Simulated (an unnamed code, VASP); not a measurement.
# Na3VH6O7: VASP beside the unnamed code

The input INCAR:

```
  PREC = Accurate
  ENCUT = 520
  EDIFF = 1E-8
  ISMEAR = -1
  SIGMA = 0.02
  LREAL = Auto
  LASPH = True
  NELM = 60
  ALGO = Fast
  ISIF = 2
  LWAVE = False
  LCHARG = False
  GGA = PE
  LEFG = True
  NBANDS = 55
```

The input KPOINTS:

```
regular mesh
0
Gamma
  4 4 4
```

File POSCAR:

```
Na3VH6O7
1.0
    4.2524858714      2.4551738626      2.5889977089
   -4.2524858714      2.4551738626      2.5889977089
    0.0000000000     -4.9103477252      2.5889977089
Na V H O
3 1 6 7
Direct
    0.6190378014      0.1774573712      0.4238233560
    0.4238233560      0.6190378014      0.1774573712
    0.1774573712      0.4238233560      0.6190378014
    0.9976956137      0.9976956137      0.9976956137
    0.8830744886      0.7522645359      0.5131010584
    0.5131010584      0.8830744886      0.7522645359
    0.7522645359      0.5131010584      0.8830744886
    0.9185874320      0.6151226900      0.2561793059
    0.2561793059      0.9185874320      0.6151226900
    0.6151226900      0.2561793059      0.9185874320
    0.2160044422      0.2160044422      0.2160044422
    1.0040941525      0.0424625933      0.6983314375
    0.6983314375      1.0040941525      0.0424625933
    0.0424625933      0.6983314375      1.0040941525
    0.8360230612      0.5851935274      0.3964671329
    0.3964671329      0.8360230612      0.5851935274
    0.5851935274      0.3964671329      0.8360230612
```

Input for the unnamed code:

```yaml
crystal:
  lattice:
    - [4.2524858714, 2.4551738626, 2.5889977089]
    - [-4.2524858714, 2.4551738626, 2.5889977089]
    - [0.0, -4.9103477252, 2.5889977089]
  atoms:
    - { symbol: Na, position: [0.6190378014, 0.1774573712, 0.423823356] }
    - { symbol: Na, position: [0.423823356, 0.6190378014, 0.1774573712] }
    - { symbol: Na, position: [0.1774573712, 0.423823356, 0.6190378014] }
    - { symbol: V, position: [0.9976956137, 0.9976956137, 0.9976956137] }
    - { symbol: H, position: [0.8830744886, 0.7522645359, 0.5131010584] }
    - { symbol: H, position: [0.5131010584, 0.8830744886, 0.7522645359] }
    - { symbol: H, position: [0.7522645359, 0.5131010584, 0.8830744886] }
    - { symbol: H, position: [0.918587432, 0.61512269, 0.2561793059] }
    - { symbol: H, position: [0.2561793059, 0.918587432, 0.61512269] }
    - { symbol: H, position: [0.61512269, 0.2561793059, 0.918587432] }
    - { symbol: O, position: [0.2160044422, 0.2160044422, 0.2160044422] }
    - { symbol: O, position: [1.0040941525, 0.0424625933, 0.6983314375] }
    - { symbol: O, position: [0.6983314375, 1.0040941525, 0.0424625933] }
    - { symbol: O, position: [0.0424625933, 0.6983314375, 1.0040941525] }
    - { symbol: O, position: [0.8360230612, 0.5851935274, 0.3964671329] }
    - { symbol: O, position: [0.3964671329, 0.8360230612, 0.5851935274] }
    - { symbol: O, position: [0.5851935274, 0.3964671329, 0.8360230612] }
kpoints:
  mp_grid: { grid: [4, 4, 4] }
scf:
  occupations: { method: fermi_dirac, width: 0.02 }
hamiltonian:
  xc: pbe
  pseudopotentials: { kind: paw }
output:
  forces: true
  stress: true
  populations: true
  efg:
    quadrupole_moments_barn: { Na: 0.104, V: -0.052, H: 0.00285783, O: -0.02558 }
    contact_densities: true
  write_density: true
  write_potential: true
  elf: true
  volumetric_format: npy
```

Change from the starting cell: volume scaled by 0.98.

Alike in both runs: task electric field gradients; functional PBE; k mesh 4 × 4 × 4; occupations fermi-dirac, width 0.02 eV; no spin polarisation.

```csv
,VASP,unnamed code
version,VASP 6.6.1,unnamed code
potentials or method,"VASP PAW PBE potentials, release 64 (Na_pv, V_sv, H, O)","plane-wave PAW, scalar-relativistic"
plane-wave cutoff (eV),520,420
valence electrons in the cell,82,88
```

VASP gave:

* gap on the k mesh at the Fermi level (eV): 4.04
* pressure (GPa): 3.1
* largest component of the traceless stress (GPa): 0.21
* rms of the force components (eV/Å): 0.205
* Vzz of the field gradient on the site that differs most (V/Å²): 11.5

What did the unnamed code give for the same quantities?

gap on the k mesh at the Fermi level (eV): 4.06; pressure (GPa): 2.8; largest component of the traceless stress (GPa): 0.16; rms of the force components (eV/Å): 0.153; Vzz of the field gradient on the site that differs most (V/Å²): 13.0.

Atom by atom the forces differ by 0.054 eV/Å (rms over components). The functional is the same, so the differences come from potentials, cutoffs and numerics. The two sets of potentials don't hold the same shells in valence.

A k mesh can miss the band edges.

Run times:

- unnamed code: 26 s of wall time on 1 thread (processor not recorded), started by `dft run input.yaml --threads 1 --pin off --max-ram 3072MiB --backend cpu --events-out ev --progress --plain --runs-dir out`.

Each run was timed once on a shared host, so it is rough. A run may also have computed things that aren't shown. The unnamed code was a development build.
